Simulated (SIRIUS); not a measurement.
# LuSb (Fm-3m) in SIRIUS: convergence with k mesh, part 2 of 2

SIRIUS 7.12.0. Earlier steps stand in the parts before.

### Step 7. With k mesh 8 × 8 × 8

File sirius.json:

```json
{
  "control": {
    "processing_unit": "cpu",
    "std_evp_solver_name": "lapack",
    "gen_evp_solver_name": "lapack",
    "verbosity": 2,
    "print_forces": true,
    "ortho_rf": true,
    "use_second_variation": true,
    "rmt_max": 3.0,
    "num_bands_to_print": 24,
    "save_wf": true
  },
  "parameters": {
    "electronic_structure_method": "full_potential_lapwlo",
    "xc_functionals": ["XC_LDA_X", "XC_LDA_C_PW"],
    "core_relativity": "dirac",
    "valence_relativity": "iora",
    "num_fv_states": 31,
    "smearing": "fermi_dirac",
    "smearing_width": 0.0018374661,
    "pw_cutoff": 20,
    "gk_cutoff": 3.51,
    "lmax_apw": 11,
    "lmax_rho": 8,
    "lmax_pot": 8,
    "num_mag_dims": 0,
    "auto_rmt": 0,
    "ngridk": [8, 8, 8],
    "shiftk": [0, 0, 0],
    "num_dft_iter": 80,
    "energy_tol": 1e-07,
    "density_tol": 1e-05,
    "use_symmetry": true
  },
  "settings": {"tol_ne": 1e-10},
  "iterative_solver": {"type": "exact"},
  "mixer": {"type": "anderson", "beta": 0.5, "max_history": 8},
  "unit_cell": {
    "lattice_vectors": [[0.0, 5.7435029065, 5.7435029065], [5.7435029065, 0.0, 5.7435029065], [5.7435029065, 5.7435029065, 0.0]],
    "atom_types": ["Lu", "Sb"],
    "atom_files": {"Lu": "Lu.json", "Sb": "Sb.json"},
    "atoms": {"Lu": [[0.0, 0.0, 0.0]], "Sb": [[0.5, 0.5, 0.5]]}
  }
}
```

File Lu.json:

```json
{
  "name": "lutetium",
  "symbol": "Lu",
  "number": 71,
  "mass": 174.9668,
  "rmin": 1e-06,
  "rmt": 2.65,
  "nrmt": 800,
  "rinf": 19.67,
  "core": "1s2s2p3s3p3d4s4p4d",
  "valence": [
    {"basis": [{"enu": 0.04, "dme": 0, "n": 0, "auto": 0}, {"enu": 0.04, "dme": 1, "n": 0, "auto": 0}]},
    {"l": 0, "n": 1, "basis": [{"enu": 0.1376, "dme": 0, "n": 0, "auto": 0}]},
    {"l": 1, "n": 2, "basis": [{"enu": 0.14, "dme": 0, "n": 0, "auto": 0}]},
    {"l": 2, "n": 3, "basis": [{"enu": 0.14, "dme": 0, "n": 0, "auto": 0}]},
    {"l": 3, "n": 4, "basis": [{"enu": 0.042, "dme": 0, "n": 0, "auto": 0}]},
    {"l": 4, "n": 5, "basis": [{"enu": 0.14, "dme": 0, "n": 0, "auto": 0}]}
  ],
  "lo": [
    {
      "l": 0,
      "basis": [{"enu": 0.1376, "dme": 0, "n": 0, "auto": 0}, {"enu": 0.1376, "dme": 1, "n": 0, "auto": 0}]
    },
    {
      "l": 0,
      "basis": [{"enu": -2.027, "dme": 0, "n": 5, "auto": 1}, {"enu": -2.027, "dme": 1, "n": 5, "auto": 1}]
    },
    {
      "l": 0,
      "basis": [{"enu": -2.027, "dme": 1, "n": 5, "auto": 1}, {"enu": 0.1376, "dme": 0, "n": 0, "auto": 0}]
    },
    {
      "l": 0,
      "basis": [{"enu": 0.1376, "dme": 0, "n": 0, "auto": 0}, {"enu": 2.416, "dme": 0, "n": 0, "auto": 0}]
    },
    {"l": 1, "basis": [{"enu": 0.14, "dme": 0, "n": 0, "auto": 0}, {"enu": 0.14, "dme": 1, "n": 0, "auto": 0}]},
    {
      "l": 1,
      "basis": [{"enu": -0.9541, "dme": 0, "n": 5, "auto": 1}, {"enu": -0.9541, "dme": 1, "n": 5, "auto": 1}]
    },
    {
      "l": 1,
      "basis": [{"enu": -0.9541, "dme": 1, "n": 5, "auto": 1}, {"enu": 0.14, "dme": 0, "n": 0, "auto": 0}]
    },
    {"l": 1, "basis": [{"enu": 0.14, "dme": 0, "n": 0, "auto": 0}, {"enu": 2.7601, "dme": 0, "n": 0, "auto": 0}]},
    {"l": 2, "basis": [{"enu": 0.14, "dme": 0, "n": 0, "auto": 0}, {"enu": 0.14, "dme": 1, "n": 0, "auto": 0}]},
    {"l": 2, "basis": [{"enu": 0.14, "dme": 1, "n": 0, "auto": 0}, {"enu": 0.14, "dme": 2, "n": 0, "auto": 0}]},
    {"l": 2, "basis": [{"enu": 0.14, "dme": 0, "n": 0, "auto": 0}, {"enu": 2.3614, "dme": 0, "n": 0, "auto": 0}]},
    {"l": 3, "basis": [{"enu": 0.042, "dme": 0, "n": 0, "auto": 0}, {"enu": 0.042, "dme": 1, "n": 0, "auto": 0}]},
    {"l": 3, "basis": [{"enu": 0.042, "dme": 1, "n": 0, "auto": 0}, {"enu": 0.042, "dme": 2, "n": 0, "auto": 0}]},
    {
      "l": 3,
      "basis": [{"enu": 0.042, "dme": 0, "n": 0, "auto": 0}, {"enu": 2.5198, "dme": 0, "n": 0, "auto": 0}]
    },
    {"l": 4, "basis": [{"enu": 0.14, "dme": 0, "n": 0, "auto": 0}, {"enu": 0.14, "dme": 1, "n": 0, "auto": 0}]},
    {"l": 4, "basis": [{"enu": 0.14, "dme": 0, "n": 0, "auto": 0}, {"enu": 2.8741, "dme": 0, "n": 0, "auto": 0}]}
  ],
  "free_atom": [... radial grid and density of the free atom, the start of the SCF ...]
}
```

File Sb.json:

```json
{
  "name": "antimony",
  "symbol": "Sb",
  "number": 51,
  "mass": 121.76,
  "rmin": 1e-06,
  "rmt": 2.54,
  "nrmt": 800,
  "rinf": 15.52,
  "core": "1s2s2p3s3p3d",
  "valence": [
    {"basis": [{"enu": 0.04, "dme": 0, "n": 0, "auto": 0}, {"enu": 0.04, "dme": 1, "n": 0, "auto": 0}]},
    {"l": 0, "n": 1, "basis": [{"enu": 0.0419, "dme": 0, "n": 0, "auto": 0}]},
    {"l": 1, "n": 2, "basis": [{"enu": 0.14, "dme": 0, "n": 0, "auto": 0}]},
    {"l": 2, "n": 3, "basis": [{"enu": 0.14, "dme": 0, "n": 0, "auto": 0}]},
    {"l": 3, "n": 4, "basis": [{"enu": 0.14, "dme": 0, "n": 0, "auto": 0}]}
  ],
  "lo": [
    {
      "l": 0,
      "basis": [{"enu": 0.0419, "dme": 0, "n": 0, "auto": 0}, {"enu": 0.0419, "dme": 1, "n": 0, "auto": 0}]
    },
    {
      "l": 0,
      "basis": [{"enu": -5.117, "dme": 0, "n": 4, "auto": 1}, {"enu": -5.117, "dme": 1, "n": 4, "auto": 1}]
    },
    {
      "l": 0,
      "basis": [{"enu": -5.117, "dme": 1, "n": 4, "auto": 1}, {"enu": 0.0419, "dme": 0, "n": 0, "auto": 0}]
    },
    {
      "l": 0,
      "basis": [{"enu": 0.0419, "dme": 0, "n": 0, "auto": 0}, {"enu": 2.522, "dme": 0, "n": 0, "auto": 0}]
    },
    {"l": 1, "basis": [{"enu": 0.14, "dme": 0, "n": 0, "auto": 0}, {"enu": 0.14, "dme": 1, "n": 0, "auto": 0}]},
    {
      "l": 1,
      "basis": [{"enu": -3.405, "dme": 0, "n": 4, "auto": 1}, {"enu": -3.405, "dme": 1, "n": 4, "auto": 1}]
    },
    {"l": 1, "basis": [{"enu": -3.405, "dme": 1, "n": 4, "auto": 1}, {"enu": 0.14, "dme": 0, "n": 0, "auto": 0}]},
    {"l": 1, "basis": [{"enu": 0.14, "dme": 0, "n": 0, "auto": 0}, {"enu": 2.992, "dme": 0, "n": 0, "auto": 0}]},
    {"l": 2, "basis": [{"enu": 0.14, "dme": 0, "n": 0, "auto": 0}, {"enu": 0.14, "dme": 1, "n": 0, "auto": 0}]},
    {
      "l": 2,
      "basis": [{"enu": -0.9118, "dme": 0, "n": 4, "auto": 1}, {"enu": -0.9118, "dme": 1, "n": 4, "auto": 1}]
    },
    {
      "l": 2,
      "basis": [{"enu": -0.9118, "dme": 1, "n": 4, "auto": 1}, {"enu": 0.14, "dme": 0, "n": 0, "auto": 0}]
    },
    {"l": 2, "basis": [{"enu": 0.14, "dme": 0, "n": 0, "auto": 0}, {"enu": 3.364, "dme": 0, "n": 0, "auto": 0}]},
    {"l": 3, "basis": [{"enu": 0.14, "dme": 0, "n": 0, "auto": 0}, {"enu": 0.14, "dme": 1, "n": 0, "auto": 0}]},
    {"l": 3, "basis": [{"enu": 0.14, "dme": 0, "n": 0, "auto": 0}, {"enu": 2.837, "dme": 0, "n": 0, "auto": 0}]}
  ],
  "free_atom": [... radial grid and density of the free atom, the start of the SCF ...]
}
```

File sirius_start.json:

```json
{
  "control": {
    "processing_unit": "cpu",
    "std_evp_solver_name": "lapack",
    "gen_evp_solver_name": "lapack",
    "verbosity": 1,
    "print_forces": false,
    "ortho_rf": true,
    "use_second_variation": true,
    "rmt_max": 3.0,
    "num_bands_to_print": 24,
    "save_wf": false
  },
  "parameters": {
    "electronic_structure_method": "full_potential_lapwlo",
    "xc_functionals": ["XC_LDA_X", "XC_LDA_C_PW"],
    "core_relativity": "dirac",
    "valence_relativity": "iora",
    "num_fv_states": 31,
    "smearing": "fermi_dirac",
    "smearing_width": 0.0055123983,
    "pw_cutoff": 20,
    "gk_cutoff": 2.81,
    "lmax_apw": 11,
    "lmax_rho": 8,
    "lmax_pot": 8,
    "num_mag_dims": 0,
    "auto_rmt": 0,
    "ngridk": [3, 3, 3],
    "shiftk": [0, 0, 0],
    "num_dft_iter": 30,
    "energy_tol": 0.01,
    "density_tol": 0.05,
    "use_symmetry": true
  },
  "settings": {"tol_ne": 1e-10},
  "iterative_solver": {"type": "exact"},
  "mixer": {"type": "anderson", "beta": 0.5, "max_history": 8},
  "unit_cell": {
    "lattice_vectors": [[0.0, 5.7435029065, 5.7435029065], [5.7435029065, 0.0, 5.7435029065], [5.7435029065, 5.7435029065, 0.0]],
    "atom_types": ["Lu", "Sb"],
    "atom_files": {"Lu": "Lu.json", "Sb": "Sb.json"},
    "atoms": {"Lu": [[0.0, 0.0, 0.0]], "Sb": [[0.5, 0.5, 0.5]]}
  }
}
```

On the command line:

```sh
> OMP_NUM_THREADS=1 sirius.scf --input=sirius_start.json --output=start.json
> OMP_NUM_THREADS=1 sirius.scf --input=sirius.json --output=output.json --task=1
```

It took 97 s on 1 thread of Arm Neoverse V1, shared host; peak memory 0.54 GiB.

The run converged. Its results:

| Item | Value |
| --- | --- |
| Free energy | -572813.7807 eV |
| Band gap on the k mesh | none (metal or under the smearing width) |
| All electrons inside the program's atomic spheres | Lu 68.91; Sb 49.08 (radii Lu 2.65, Sb 2.54 bohr) |

### Step 8. With k mesh 10 × 10 × 10

sirius.json: that of step 7 with these lines changed.

```diff
@@ -28,3 +28,3 @@
     "auto_rmt": 0,
-    "ngridk": [8, 8, 8],
+    "ngridk": [10, 10, 10],
     "shiftk": [0, 0, 0],
```

Lu.json is that of step 7.

Sb.json is that of step 7.

sirius_start.json: that of step 7 with these lines changed.

```diff
@@ -28,3 +28,3 @@
     "auto_rmt": 0,
-    "ngridk": [3, 3, 3],
+    "ngridk": [4, 4, 4],
     "shiftk": [0, 0, 0],
```

Potentials or basis: all-electron FP-LAPW, apw+lo standard.

On the command line:

```sh
> OMP_NUM_THREADS=1 sirius.scf --input=sirius_start.json --output=start.json
> OMP_NUM_THREADS=1 sirius.scf --input=sirius.json --output=output.json --task=1
```

Output:

```text
[info] SIRIUS version : 7.12.0
[info] number of MPI ranks           : 1
[info] MPI grid                      : 1 1
[info] maximum number of OMP threads : 1
[fft] FFT context for density and potential
[fft] =====================================
[fft]   plane wave cutoff                     : 20
[fft]   grid size                             : 54 54 54   total : 157464
[fft]   grid limits                           : -26 27   -26 27   -26 27
[fft]   number of G-vectors within the cutoff : 51253
[fft]   number of G-shells                    : 1337
[fft] FFT context for coarse grid
[fft] =====================================
[fft]   plane wave cutoff                     : 7.02
[fft]   grid size                             : 24 24 24   total : 13824
[fft]   grid limits                           : -11 12   -11 12   -11 12
[fft]   number of G-vectors within the cutoff : 2229
[fft]   number of G-shells                    : 84
[unit cell] lattice vectors
[unit cell]   a1 :       0.0000000000      5.7435029065      5.7435029065
[unit cell]   a2 :       5.7435029065      0.0000000000      5.7435029065
[unit cell]   a3 :       5.7435029065      5.7435029065      0.0000000000
[unit cell] reciprocal lattice vectors
[unit cell]   b1 :      -0.5469819907      0.5469819907      0.5469819907
[unit cell]   b2 :       0.5469819907     -0.5469819907      0.5469819907
[unit cell]   b3 :       0.5469819907      0.5469819907     -0.5469819907
[unit cell] unit cell volume :       378.93134485 [a.u.^3]
[unit cell] 1/sqrt(omega)    :         0.05137120
[unit cell] MT volume        :       146.59378808 (38.69%)
[unit cell] IT volume        :       232.33755677 (61.31%)
[unit cell] number of atom types : 2
[unit cell] type id : 0 symbol : Lu mt_radius :   2.650000 num_atoms : 1
[unit cell] type id : 1 symbol : Sb mt_radius :   2.540000 num_atoms : 1
[unit cell] total number of atoms : 2
[unit cell] number of symmetry classes : 2
[unit cell] atom id  type id  class id             position                      vector_field
[unit cell] ------------------------------------------------------------------------------------------
[unit cell]      0        0        0      0.00000   0.00000   0.00000      0.00000   0.00000   0.00000
[... 429 lines left out ...]
[generate_core_charge_density]   n,l,k : 3 0 1  energy :         -89.01832189
[generate_core_charge_density]   n,l,k : 3 1 1  energy :         -81.10407005
[generate_core_charge_density]   n,l,k : 3 1 2  energy :         -72.35551278
[generate_core_charge_density]   n,l,k : 3 2 2  energy :         -58.88372476
[generate_core_charge_density]   n,l,k : 3 2 3  energy :         -56.97207316
[generate_core_charge_density]   n,l,k : 4 0 1  energy :         -17.38640084
[generate_core_charge_density]   n,l,k : 4 1 1  energy :         -14.16535333
[... 34 lines left out ...]
[find] valence_eval_sum               :     -44.78684842
[find] core_eval_sum                  :  -12789.03845742
[find] kinetic energy                 :   23071.80694014
[find] enuc                           :  -26015.15671538
[find] <rho|V^{XC}>                   :    -608.52266002
[find] <rho|E^{XC}>                   :    -458.61396844
[find] <mag|B^{XC}>                   :       0.00000000
[find] <rho|V^{H}>                    :  -35297.10958596
[find] smearing (-TS)                 :      -0.00012270
[find] SCF correction                 :       0.00036774
[find] Total energy                   :  -21050.51816892 (Ha),  -42101.03633784 (Ry)
[find] Free energy (E-TS)             :  -21050.51829162 (Ha),  -42101.03658323 (Ry)
[find] band gap (eV)                  :       0.00000000
[find] Efermi                         :       0.23639773
[find] iteration : 6, RMS (target) : 6.5209e-06 (1.0000e-05) , energy difference (target) : -6.4087e-08 (1.0000e-07)
[find] converged after 7 SCF iterations!
Warning in function "check_num_electrons" at src/density/density.cpp:1179
wrong number of electrons
  obtained value : 122
  target value : 122
  difference : 1.32517e-05
  total core leakage : 1.96886e-06
    atom class : 0, core leakage : 1.96884e-06
    atom class : 1, core leakage : 2.6039e-11
[find] Charges and magnetic moments
[find] --------------------------------------------------------------------------------
[find] atom      charge    core leakage
[find] --------------------------------------------------------------------------------
[find]    0   68.913762    1.968838e-06
[find]    1   49.076512    2.603903e-11
[find] total core leakage    : 1.96886399e-06
[find] interstitial charge   : 4.009714
[find] total charge          : 121.999987
[find] Energy
[find] --------------------------------------------------------------------------------
[find] valence_eval_sum               :     -44.78684842
[find] core_eval_sum                  :  -12789.03845742
[find] kinetic energy                 :   23071.80694014
[find] enuc                           :  -26015.15671538
[find] <rho|V^{XC}>                   :    -608.52266002
[find] <rho|E^{XC}>                   :    -458.61396844
[find] <mag|B^{XC}>                   :       0.00000000
[find] <rho|V^{H}>                    :  -35297.10958596
[find] smearing (-TS)                 :      -0.00012270
[find] SCF correction                 :       0.00036774
[find] Total energy                   :  -21050.51816892 (Ha),  -42101.03633784 (Ry)
[find] Free energy (E-TS)             :  -21050.51829162 (Ha),  -42101.03658323 (Ry)
[find] band gap (eV)                  :       0.00000000
[find] Efermi                         :       0.23639773
[ground_state]
[ground_state] ==== total Forces in Ha/bohr =====
[ground_state] atom:    0, force:       0.0000000      0.0000000      0.0000000
[ground_state] atom:    1, force:       0.0000000      0.0000000      0.0000000
[ground_state] ==== contribution from density =====
[ground_state] atom:    0, force:       0.0000000      0.0000000      0.0000000
[ground_state] atom:    1, force:       0.0000000      0.0000000      0.0000000
[ground_state] ==== contribution from Hartree potential =====
[ground_state] atom:    0, force:       0.0000000      0.0000000      0.0000000
[ground_state] atom:    1, force:       0.0000000      0.0000000      0.0000000
[ground_state] ==== contribution from IBS =====
[ground_state] atom:    0, force:       0.0000000      0.0000000      0.0000000
[ground_state] atom:    1, force:       0.0000000      0.0000000      0.0000000
```

Wall time 1.8 min (1 thread of Arm Neoverse V1, shared host); peak memory 0.61 GiB.

What came out:

```yaml
Free_energy: -572813.7839 eV
Band_gap_on_the_k_mesh: none (metal or under the smearing width)
All_electrons_inside_the_program's_atomic_spheres: Lu 68.91; Sb 49.08 (radii Lu 2.65, Sb 2.54 bohr)
```

### Step 9. Summary

| k mesh | energy less the tightest run, at zero smearing (meV/atom) | gap on the mesh (eV) | SCF cycles | CPU time (s) | peak memory (GiB) |
| --- | --- | --- | --- | --- | --- |
| 1 × 1 × 1 | 8209.74 | 0.084 | 12 | 100 | 0.42 |
| 2 × 2 × 2 | 548.93 | 0.000 | 12 | 110 | 0.43 |
| 4 × 4 × 4 | 23.83 | 0.000 | 8 | 70 | 0.45 |
| 5 × 5 × 5 | 11.33 | 0.000 | 9 | 77 | 0.46 |
| 6 × 6 × 6 | 5.89 | 0.000 | 9 | 85 | 0.49 |
| 8 × 8 × 8 | 1.60 | 0.000 | 8 | 97 | 0.54 |
| 10 × 10 × 10 | 0.00 | 0.000 | 7 | 110 | 0.61 |

Against the tightest run, the gap on the mesh stays within 0.01 eV from 2 × 2 × 2 on. Not settled before the last step: the energy (to 1 meV/atom). Meshes of other sizes hit other points, so gaps and Fermi surfaces needn't settle smoothly. The tightest run that finished is the yardstick and may itself not be fully converged.
